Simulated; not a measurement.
Crystal: LaSb.

```
CELL_PARAMETERS angstrom
0.00000 3.24500 3.24500
3.24500 0.00000 3.24500
3.24500 3.24500 0.00000
ATOMIC_POSITIONS crystal
La 0.00000 0.00000 0.00000
Sb 0.50000 0.50000 0.50000
```

- Program: an electronic-structure code
- Task: relaxation of cell and atoms
- Functional: r2SCAN
- Potentials or basis: built-in PAW
- Cutoff: 500 eV (not typed: the program's choice for these potentials)
- k mesh: 7 × 7 × 7
- Occupations: fermi-dirac, width 0.05 eV
- Spin: no spin polarisation
- Hubbard terms: La f U = 2 eV

At the start: volume 34.17 Å³/atom.

How do energy, volume and symmetry change on relaxing?

It ends after 5 steps and the volume is 35.41 Å³/atom (+3.6 %); space group Fm-3m (No. 225, to 0.05 Å).

The path:
```
step  energy change (eV)  largest force (eV/Å)  volume (Å³)
   1              0.0000                0.0000        68.34
   2             -0.0066                0.0000        72.79
   3             -0.0157                0.0000        70.93
   4             -0.0157                0.0000        70.83
   5             -0.0161                0.0000        70.83
```

Final structure:
```
La Sb
1.0
     0.00000    3.28393    3.28393
     3.28393    0.00000    3.28393
     3.28393    3.28393    0.00000
La Sb
1 1
Direct
  0.00000 0.00000 0.00000
  0.50000 0.50000 0.50000
```

Caveat: the magnetic or orbital state may not be the lowest; the plane-wave basis is chosen anew once the cell has moved, so the energies of steps on either side of that aren't comparable; U without spin polarisation on a metal has little footing; the PAW data sets come from PBE, with cores solved anew for the run's functional, which leaves a small shift of forces and pressure; the U is typed as a test and isn't derived for this compound.

The r2SCAN+U cell relaxation behind this (2 atoms in its input) took 18 s of wall time on 2 threads of Arm Neoverse V1, with a peak memory of 0.6 GiB. The command was `dft run input.yaml --threads 2 --pin off --max-ram 5632MiB --backend cpu --events-out ev --progress --plain --runs-dir out`. The host was shared, so the time is rough. The program was a development build.
